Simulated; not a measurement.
Clean, relaxed (100) surface of TiO₂, space group P4_2/mnm (No. 136) (top face towards +c; atoms held fixed, by place in the list: 1, 2, 3, 4):

```xyz
9
Lattice="2.9390 0.0000 0.0000 0.0000 4.5912 0.0000 0.0000 0.0000 23.3870" Properties=species:S:1:pos:R:3 pbc="T T T"
O     1.4695    0.8979    8.5000
Ti    0.0000    0.0000    9.3979
O     1.4695    3.6934   10.2957
O     0.0000    1.3978   10.7956
Ti    1.4695    2.2452   11.6936
O     0.0000    3.2509   12.5664
O     1.4695    1.0631   13.1417
Ti    0.0000   -0.1142   13.9352
O     1.4695    3.9888   14.9208
```

Level of theory: DFT PBEsol, scalar-relativistic, plane waves, PAW. Cutoff 420 eV; k points 9×6×1 on the computed 9-atom cell (Γ-centred); Gaussian smearing, width 0.05 eV; no spin polarisation. A dipole correction removes the field between periodic images along c.

With the adsorbate the run is spin-polarised, so any moments that the slab's own atoms take up count into E_ads.

N (atom) is adsorbed on the top face, one adsorbate per 13.5 Å², and relaxed from 3 starting sites (fractions of a and b). The adsorption energy is E(slab + adsorbate) − E(slab) − E(free adsorbate, spin-polarised where open-shell). Heights count from the highest slab atom after relaxation. Δp counts per cell along +c. Bonded neighbours lie within 1.25 times the sum of covalent radii (1.35 for H) and, on that scale, within 12 % of the closest. With the adsorbate the cell is lengthened along c to keep the vacuum.

```tsv
start	ends at	E_ads (eV)	height (Å)	shortest contact	Δp (e·Å)
top (O) at (0.50, 0.87)	(0.50, 0.01), 3 bonded neighbours (O and Ti), largest slab move 0.6 Å	-2.46	0.50	N–O 1.33 Å	+0.018
hollow (O-O) at (0.50, 0.37), 0.6 Å under the top layer	(0.50, 0.25), 2 bonded neighbours (Ti), largest slab move 0.6 Å	-1.89	-0.37	N–O 1.39 Å	-0.044
bridge (Ti-O) at (0.75, 0.42)	(0.00, 0.38), 1 bonded neighbour (Ti)	-0.16	0.49	N–Ti 2.36 Å	+0.021
```

Among the sites tried, the lowest end comes from the top (O) at (0.50, 0.87) start; other sites may lie lower.

Each end is the local minimum or symmetric point that its start leads to. The slab is only 6.4 Å thick, so the energies aren't converged with thickness.

The ends differ in their magnetic moment (1.0, 0.0, 3.0 μB a cell), so part of the order can come from the spin state that each run reached.

Semilocal functionals without U can misjudge the magnetic state of such a slab.

Wall time of the runs, where recorded: PBEsol single point, 35 s on one thread (processor not recorded); PBEsol cell relaxation (6 atoms), 35 s on one thread of Intel Xeon Platinum 8488C (Sapphire Rapids); PBEsol relaxation (4 runs, 9 to 10 atoms), 58 s to 7.7 min each on 2 threads of Intel Xeon 6975P-C (Granite Rapids). Launch command of the longest: `dft run input.yaml --threads 2 --pin off --max-ram 5120MiB --backend cpu --events-out ev --progress --plain --runs-dir out`. Each time covers all that its run computed. Some hosts were shared, so the times are rough. The program was a development build.
